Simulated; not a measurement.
SnSeS:

```
CELL_PARAMETERS angstrom
3.76020 0.00000 0.00000
-1.88010 3.25643 0.00000
0.00000 0.00000 6.36403
ATOMIC_POSITIONS crystal
Sn 0.33333 0.66667 0.00765
Se 0.00000 0.00000 0.75771
S 0.66667 0.33333 0.23464
```

The cell comes from a database or a generator and needn't be the stable form of this composition.

Base run:

- Program: an electronic-structure code
- Functional: PBE
- Potentials or basis: all-electron LAPW, scalar-relativistic
- Cutoff: 236 eV (chosen from the basis error)
- Basis error allowed: 0.002 eV/atom
- k mesh: 8 × 8 × 4
- Occupations: fermi-dirac, width 0.05 eV
- Spin: no spin polarisation

Its results: band gap on the k mesh 1.00 eV, indirect (least direct gap 1.41 eV); pressure 2.0 GPa; largest force 0.258 eV/Å.

Q: The run is repeated on the same cell with these changes: functional from PBE to LDA. What comes out?

A: Band gap on the k mesh 0.85 eV, indirect (least direct gap 1.18 eV); pressure -2.3 GPa; largest force 0.083 eV/Å.

LDA binds more tightly than PBE, so the same cell stands under less pressure.

Caveats: spin-orbit coupling is left out, which moves the levels of the heavy elements; this functional lacks dispersion, which binds the layers, so the pressure and a relaxed spacing across them are unreliable (some runs).

Wall-clock times with 3 atoms in the input: LDA band structure, 25 s; PBE band structure, 26 s. They ran on 2 threads of Arm Neoverse V1. Launch command: `dft run input.yaml --threads 2 --pin off --max-ram 6144MiB --backend cpu --events-out ev --progress --plain --runs-dir out`. This isn't a like-for-like benchmark. The hosts were shared, so the times are rough. The program was a development build.
